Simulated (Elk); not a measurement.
**Run record: ground state of KCl (Fm-3m)**

Method: LDA, all-electron APW+lo in Elk 11.2.3 with local patches, scalar-relativistic.

The species files are Elk's own with the sphere radii set to K 2.4, Cl 2.2 bohr, and with local orbitals added for empty shells (K d, Cl d).

Command line:

```sh
OMP_NUM_THREADS=1 elk
```

elk.in:

```
tasks
  0

xctype
  3

rgkmax
  7.5

gmaxvr
  14.0

lmaxapw
  9

lmaxo
  7

lmaxi
  2

nrmtscf
  1.5

lradstp
  4

nempty
  5

epspot
  1e-06

epsengy
  0.0001

maxscl
  150

swidth
  0.001

sppath
  './'

avec
  0.00000000000 5.94596655935 5.94596655935
  5.94596655935 0.00000000000 5.94596655935
  5.94596655935 5.94596655935 0.00000000000

atoms
  2
  'K.in'
  1
  0.000000000000 0.000000000000 0.000000000000   0.000 0.000 0.000
  'Cl.in'
  1
  0.500000000000 0.500000000000 0.500000000000   0.000 0.000 0.000

ngridk
  6 6 6
```

The program printed:

```
| Elk code version 11.2.3 |

All units are atomic (Hartree, Bohr, etc.)

| Ground-state run starting from atomic densities |

Lattice vectors :
   0.000000000       5.945966559       5.945966559
   5.945966559       0.000000000       5.945966559
   5.945966559       5.945966559       0.000000000

Reciprocal lattice vectors :
 -0.5283569328      0.5283569328      0.5283569328
  0.5283569328     -0.5283569328      0.5283569328
  0.5283569328      0.5283569328     -0.5283569328

Unit cell volume      :    420.4335674
Brillouin zone volume :   0.5899867011

Muffin-tin inner radius fraction :   0.1000000000E-01

Nuclei treated as point charges

Species : 1 (K)
 parameters loaded from : K.in
 name : potassium
 nuclear charge    :   -19.00000000
 electronic charge :    19.00000000
 atomic mass :    71271.84090
 muffin-tin radius :    2.400000000
 number of radial points in muffin-tin :    749
 inner part over the whole radius :   0.9379114521E-02
 number on inner part of muffin-tin    :    529
 approximate nuclear radius :   0.6514746337E-04
 number of mesh points to nuclear radius :    254
 atomic positions (lattice), magnetic fields (Cartesian) :
  1 :   0.00000000  0.00000000  0.00000000    0.00000000  0.00000000  0.00000000

Species : 2 (Cl)
 parameters loaded from : Cl.in
 name : chlorine
 nuclear charge    :   -17.00000000
 electronic charge :    17.00000000
 atomic mass :    64626.86550
 muffin-tin radius :    2.200000000
 number of radial points in muffin-tin :    597
 inner part over the whole radius :   0.9600357038E-02
 number on inner part of muffin-tin    :    421
 approximate nuclear radius :   0.6305718926E-04
 number of mesh points to nuclear radius :    201
 atomic positions (lattice), magnetic fields (Cartesian) :
  1 :   0.50000000  0.50000000  0.50000000    0.00000000  0.00000000  0.00000000

Total number of atoms per unit cell :    2
Total muffin-tin volume :    102.5080739
 ratio of muffin-tin to unit cell volume :   0.2438151514

Spin treatment :
[... 69 lines left out ...]
 Coulomb                     :     -2069.0705192089
 Coulomb potential           :     -1596.5048167881
 nuclear-nuclear             :     -154.90029056507
 electron-nuclear            :     -2234.7026317173
 Hartree                     :      320.53240307349
 Madelung                    :     -1270.8181108148
 xc potential                :     -81.570079682328
 exchange                    :     -55.988727060487
 correlation                 :     -2.8542064773300
 electron entropic           :    -0.22409140186773E-11
 total energy                :     -1061.1817414139

Density of states at Fermi energy :   0.9998358834E-07
 (states/Hartree/unit cell)

Estimated indirect band gap :   0.2049645792
 from k-point 1 to k-point 1
Estimated direct band gap   :   0.2049645792
 at k-point 1

Charges :
 core                        :    20.00000000
 valence                     :    16.00000000
 interstitial                :    2.605449125
 muffin-tins (core leakage)
  species : 1 (K)
   atom 1                    :    17.54233332     ( -0.6256881608E-06)
  species : 2 (Cl)
   atom 1                    :    15.85221756     (  0.1405793466E-04)
 total in muffin-tins        :    33.39455087
 total calculated charge     :    35.99991859
 total charge                :    36.00000000
 error                       :   0.8141293644E-04

[... loops left out ...]

| Loop number : 15 |

Energies :
 Fermi                       :    -0.21679341760890E-01
 sum of occupied eigenvalues :     -608.16979965840
 electron kinetic            :      1066.4891954301
 core electron kinetic       :      1011.7525087047
 Coulomb                     :     -2068.6710243506
 Coulomb potential           :     -1596.9518941852
 nuclear-nuclear             :     -154.90029056507
 electron-nuclear            :     -2233.4361610721
 Hartree                     :      319.66542728660
 Madelung                    :     -1270.1950772580
 xc potential                :     -77.707100903349
 exchange                    :     -55.917077782580
 correlation                 :     -2.8502295227047
 electron entropic           :    -0.21860754054435E-11
 total energy                :     -1060.9491362258

Density of states at Fermi energy :   0.9998432983E-07
 (states/Hartree/unit cell)

Estimated indirect band gap :   0.1745428130
 from k-point 1 to k-point 1
Estimated direct band gap   :   0.1745428130
 at k-point 1

Charges :
 core                        :    20.00000000
 valence                     :    16.00000000
 interstitial                :    2.771787777
 muffin-tins (core leakage)
  species : 1 (K)
   atom 1                    :    17.57917230     ( -0.6268645834E-06)
  species : 2 (Cl)
   atom 1                    :    15.64903993     (  0.1402774768E-04)
 total in muffin-tins        :    33.22821222
 total calculated charge     :    35.99991651
 total charge                :    36.00000000
 error                       :   0.8349085637E-04

| Self-consistent loop stopped |

Wrote STATE.OUT
```

Self-consistency was reached.

Time and hardware: 7.1 s on 1 thread of Arm Neoverse V2, on a shared host, peak memory 0.07 GiB.
